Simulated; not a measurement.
Input and command of a calculation (plane waves; scalar-relativistic PAW potentials unless the input names others):

```yaml
crystal:
  lattice:
    - [0.0, 2.06846472, 2.275311192]
    - [2.06846472, 0.0, 2.275311192]
    - [2.06846472, 2.06846472, 0.0]
  atoms:
    - { symbol: Ga, position: [0.0, 0.0, 0.0] }
    - { symbol: "N", position: [0.5, 0.5, 0.5] }
basis:
  ecutwfc: 500
  ecutrho_ratio: 2
kpoints:
  mp_grid: { grid: [12, 12, 12] }
hamiltonian:
  xc: r2scan
scf:
  occupations: { method: gaussian, width: 0.05 }
  max_iter: 75
output:
  forces: true
  eigenvalues: true
  stress: true
```

```bash
dft run input.yaml --threads 1 --pin off --max-ram 2560MiB --backend cpu --events-out ev --progress --plain --runs-dir out
```

Abridged log:
```
Basis set: ecut = 500 eV, 493 PW (Γ), exchange–correlation on 80×80×72 points (64 copies of the dense FFT grid, shifted against one another)
Bands: 13, of which v1, the nominal top of the filled ones, is band 9 counted from 1 (8 counted from 0)
Symmetry: 16 space group operations
k-points: 163 of 1728
SCF iter   1: F=—  HF=-4175.324437 eV  |F-HF|=—  |Δ(HF+E_count)|=         —  Δρ=1.69e-2  dr2=2.14e-2  dr2_τ=8.77e-2  ethr=1.77e-3  ⟨swp⟩=4.3  Hψ=10587  notcnv=0
SCF iter   2: F=—  HF=-4175.372792 eV  |F-HF|=—  |Δ(HF+E_count)|=   4.84e-2  Δρ=6.69e-3  dr2=4.06e-3  dr2_τ=4.40e-5  ethr=1.19e-4  ⟨swp⟩=2.0  Hψ=5547  notcnv=0
SCF iter   3: F=—  HF=-4175.373476 eV  |F-HF|=—  |Δ(HF+E_count)|=   6.84e-4  Δρ=3.78e-3  dr2=1.04e-3  dr2_τ=7.28e-5  ethr=2.26e-5  ⟨swp⟩=2.0  Hψ=3935  notcnv=0
SCF iter   4: F=—  HF=-4175.373418 eV  |F-HF|=—  |Δ(HF+E_count)|=   5.83e-5  Δρ=9.78e-4  dr2=1.72e-4  dr2_τ=5.25e-5  ethr=5.77e-6  ⟨swp⟩=2.0  Hψ=3617  notcnv=0
SCF iter   5: F=—  HF=-4175.373387 eV  |F-HF|=—  |Δ(HF+E_count)|=   3.05e-5  Δρ=1.61e-4  dr2=4.83e-6  dr2_τ=2.33e-7  ethr=9.53e-7  ⟨swp⟩=2.1  Hψ=2784  notcnv=0
SCF iter   6: F=—  HF=-4175.373387 eV  |F-HF|=—  |Δ(HF+E_count)|=   3.77e-7  Δρ=1.24e-4  dr2=3.17e-6  dr2_τ=2.17e-7  ethr=2.69e-8  ⟨swp⟩=2.0  Hψ=3553  notcnv=0
SCF iter   7: F=—  HF=-4175.373386 eV  |F-HF|=—  |Δ(HF+E_count)|=   5.16e-7  Δρ=6.45e-5  dr2=8.70e-7  dr2_τ=1.49e-9  ethr=1.76e-8  ⟨swp⟩=1.0  Hψ=2119  notcnv=0
SCF iter   8: F=-4175.373386 eV  HF=-4175.373386 eV  |F-HF|=3.46e-8  |Δ(HF+E_count)|=   2.03e-7  Δρ=1.53e-5  dr2=4.99e-8  dr2_τ=6.26e-12  ethr=5.56e-10  ⟨swp⟩=3.0  Hψ=7693  notcnv=0
SCF 1 converged in 8 iterations: F = -4175.373386 eV  dr2 = 4.99e-8
SCF converged after 8 iterations
Free energy (F): -4175.373386 eV
Harris-Foulkes:  -4175.373386 eV  (|F-HF|=3.46e-8)
Internal energy: -4175.373386 eV  (E = F + TS)
E sigma→0 (E₀):  -4175.373386 eV
Fermi energy:    12.844383 eV
--- Forces (eV/Å), atoms counted from 1 ---
  atom   1  Ga     0.00000000     0.00000000     0.00000000
  atom   2  N      0.00000000     0.00000000     0.00000000
--- Stress (GPa, compression-positive) ---
       -0.953855       0.000000       0.000000
        0.000000      -0.953855       0.000000
        0.000000       0.000000     -13.375084
  P = ⅓ Tr σ = -5.0943 GPa (-50.943 kbar)
```

Q: Find the fault.

A: The fault is a density cutoff too low for products of the waves, which reach up to 4 times the waves' cutoff (basis.ecutrho_ratio: not typed → 2, the first being the value of the sound run). Setting it back cures it. The log, from which this was withheld above, says: «Warning: basis.ecutrho_ratio = 2 (ecutrho = 1000 eV) is below the records' recommended 2000 eV» «settings of this run that can trade accuracy for cost: basis.ecutrho_ratio < 4. Do not mix this run's numbers with those of runs without the same settings; the input reference describes each key» The run converged all the same, with an energy at zero smearing 2.18 meV/atom below the reference's, pressure -5.09 GPa, largest force 0.000 eV/Å, gap on the mesh 0.59 eV, so convergence alone doesn't show that an input is right. A reference run from the same start on usual settings converged with pressure -5.34 GPa, largest force 0.000 eV/Å, gap on the mesh 0.59 eV.

Time: 10 s on 1 thread of Intel(R) Xeon(R) Processor @ 2.70GHz (shared host), peak memory 0.4 GiB.